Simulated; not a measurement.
# CuTe: do energies and stresses tell the same story?

Level of theory: DFT PBEsol, scalar-relativistic, plane waves, PAW.

Cutoff 420 eV; k points 14×10×6 on the computed 4-atom cell (Γ-centred); Gaussian smearing, width 0.10 eV; no spin polarisation.

Relaxed cell: Pmmn, a = 3.208 Å, b = 3.921 Å, c = 7.038 Å, α = 90.00°, β = 90.00°, γ = 90.00°, 4 atoms in the primitive cell. Whether it is the stable form of this composition wasn't checked.

Energies at zero smearing and pressures from the stress tensor, at volumes with shape and atoms relaxed:
```csv
V (Å³/atom),E − E(first) (meV/atom),P (GPa)
20.802,0.00,1.712
21.466,-4.65,0.693
22.130,-6.02,0.014
22.794,-5.20,-0.453
23.458,-2.81,-0.719
```

Q: Check P = −dE/dV between neighbouring volumes, and get the bulk modulus from the pressures alone.

A: With 1 eV/Å³ = 160.2 GPa:
```tsv
middle V (Å³/atom)	−ΔE/ΔV (GPa)	mean P (GPa)
21.134	1.122	1.203
21.798	0.332	0.353
22.462	-0.200	-0.220
23.126	-0.575	-0.586
```

The two differ by 0.081 GPa at most. The mean of two end pressures misses the average over a step by about ΔV² P″/12, up to 0.037 GPa here; with that taken off 0.045 GPa remains. The stress is the derivative of the free energy, not of the energy at zero smearing, and with free energies 0.02 GPa remains. Around V = 22.130 Å³/atom, the two neighbours give B = −V ΔP/ΔV = 22.130 × 1.147 / 1.328 = 19.1 GPa, against B0 = 17.7 GPa from the Birch–Murnaghan fit of the energies, which describes these points poorly (B0' = 11.7).

The cell holds layers, and where no dispersion correction was added their binding is poorly described.

Wall time of the runs with 4 atoms in the input, where recorded: PBEsol single point, 3.2 min; PBEsol fixed-volume relaxation (4 runs), 3.9 to 5 min each; PBEsol cell relaxation, 6.6 min. They ran on one thread of Arm Neoverse V1. Launch command: `dft run input.yaml --threads 1 --pin off --max-ram 2560MiB --backend cpu --events-out ev --progress --plain --runs-dir out`. Each time covers all that its run computed. The hosts were shared, so the times are rough. The program was a development build.
